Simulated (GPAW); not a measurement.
SiO2 in GPAW: convergence with convergence criteria

SiO2:

```
Si O
1.0
     4.23317    0.00000    0.00000
     0.00000    4.23317    0.00000
     0.00000    0.00000    2.69349
Si O
2 4
Direct
  0.00000 0.00000 0.00000
  0.50000 0.50000 0.50000
  0.80684 0.19316 0.50000
  0.30684 0.30684 0.00000
  0.19316 0.80684 0.50000
  0.69316 0.69316 0.00000
```

The cell comes from a database or a generator and needn't be the stable form of this composition.

* Program: GPAW 26.7.0
* Task: convergence study
* Functional: PBE
* Potentials or basis: GPAW PAW data sets (gpaw-data 1.2.1)
* Cutoff: 800 eV
* Basis: pw
* k mesh: 4 × 4 × 6
* Occupations: fermi-dirac, width 0.05 eV
* Spin: no spin polarisation

These are the settings of the first run; the series varies convergence criteria, with any setting tied to it.

Hardware: 1 thread of Arm Neoverse V2, with other jobs on the host.

```csv
convergence criteria,"energy less the tightest run, at zero smearing (meV/atom)",pressure (GPa),largest force (eV/Å),SCF cycles,CPU time (s),peak memory (GiB)
density=0.001 energy=0.01 eigenstates=0.0001,0.00,3.46,0.090,6,22,0.19
default,0.00,3.59,0.093,8,30,0.19
density=1e-05 energy=1e-05,0.00,3.59,0.092,10,34,0.2
density=1e-05 forces=0.0001,0.00,3.59,0.092,12,38,0.2
density=1e-06 energy=1e-06 eigenstates=1e-10,0.00,3.59,0.092,12,42,0.2
```

Against the tightest run, the energy stays within 1 meV/atom from density=0.001 energy=0.01 eigenstates=0.0001 on; the pressure stays within 0.1 GPa from default on; the largest force stays within 0.005 eV/Å from density=0.001 energy=0.01 eigenstates=0.0001 on. The tightest run that finished is the yardstick and may itself not be fully converged.

Caveat, for the tightest run too: the k mesh is coarse.
